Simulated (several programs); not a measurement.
**Many methods on one cell: InGaAs₂ (P-4m2)**

InGaAs₂ (P-4m2) from a database structure, relaxed with r2SCAN in the unnamed code, was computed with several methods. It is tetragonal, P-4m2 (No. 115); a = 4.156 Å, c = 5.914 Å in the conventional setting, 25.54 Å³ an atom. Around In lie 4 As at 2.62 Å; around Ga lie 4 As at 2.48 Å; around As lie 2 Ga at 2.48 Å and 2 In at 2.62 Å. The values are computed, spin-unpolarised, and not measurements.

```yaml
crystal:
  lattice:
    - [4.15600, 0.00000, 0.00000]
    - [0.00000, 4.15600, 0.00000]
    - [0.00000, 0.00000, 5.91353]
  atoms:
    - { symbol: In, position: [0.00000, 0.00000, 0.50000] }
    - { symbol: Ga, position: [0.50000, 0.50000, 0.00000] }
    - { symbol: As, position: [0.50000, 0.00000, 0.76993] }
    - { symbol: As, position: [0.00000, 0.50000, 0.23007] }
```

Gaps and times are for a single point on this cell; volume and bulk modulus come from each method's own relaxation or energy curve at fixed shape, which is too stiff where a cell has free coordinates or axes. Times are rough, from shared hosts (Arm Neoverse N1; Arm Neoverse V1; Arm Neoverse V2), and each method has its own mesh and cell size. A double dagger marks a value from a curve with shape and coordinates held. PM6 (MOPAC), PM7 (MOPAC), GFN2-xTB (tblite) treat a cluster of cells at its zone centre, which samples few k points: where these miss a band edge, the gap comes out too large for that reason alone. Gaps from k meshes are read at a limited set of points (mesh, symmetry points, PBE's band edges), so each method's own least gap may be somewhat smaller. xTB and the PM methods were fitted mostly to molecules, and can miss a solid's gap by electronvolts. Minimal bases can be far off for gaps. Times of the plane-wave ladder aren't listed, since it ran on unlike processors and cards. d marks a direct gap, i an indirect one (no mark: not told apart), a dash a value that wasn't computed or didn't pass its checks.

| method | kind | gap (eV) | own volume (Å³/atom) | bulk modulus (GPa) | atoms computed | processor time |
| --- | --- | --- | --- | --- | --- | --- |
| PBEsol | semilocal | – | 25.38 | – | 4 | – |
| light PBE (260 eV and a coarse mesh) | light plane-wave | 0 | – | – | 4 | 1.6 s |
| GFN2-xTB (tblite) | tight binding | 0.23 | – | – | cluster | – |
| PM7 (MOPAC) | semi-empirical | 5.83 | 25.44‡ | 99‡ | cluster | – |
| PM6 (MOPAC) | semi-empirical | 3.51 | – | – | cluster | – |
| PBE/single zeta (GPAW) | small basis | 0 | – | – | 4 | – |
| PBE/SZV (CP2K) | small basis | 0.11 d | – | – | 4 | – |
| PBE | semilocal | 0 | 26.60 | 54‡ | 4 | – |
| LDA | semilocal | 0 | 24.62 | – | 4 | – |
| r2SCAN | semilocal | 0.30 d | 25.54 | 64‡ | 4 | – |
| PBE/DZVP (CP2K) | small basis | 0 | – | – | 4 | – |
| PBE+SOC | semilocal | 0.09 d | – | – | 4 | – |
| HSE06 | hybrid | 0.66 d | 25.63 | – | 4 | – |
| PBE0 | hybrid | 1.25 d | – | – | 4 | – |
| HSE06+SOC | hybrid | 0.54 d | – | – | 4 | – |

Against HSE06 (0.66 eV) and with closed or daggered gaps left aside, the nearest gap at the points sampled is that of HSE06+SOC (-0.12 eV) and the farthest that of PM7 (MOPAC) (+5.17 eV). HSE06 is only a yardstick of convenience, and nearness to it can be luck.

Volumes against r2SCAN's: PBEsol -0.6 %, PBE +4.2 %, LDA -3.6 %, HSE06 +0.4 %.

Runs without a result: GFN1-xTB (tblite) (single point).

With PBE the bands overlap or touch, or nearly. Semilocal functionals can close a real gap, so this doesn't show a metal; small gaps of other methods may in turn close between the points read or with spin-orbit coupling, and the solid may be a semimetal.

Only the rows marked +SOC include spin-orbit coupling.
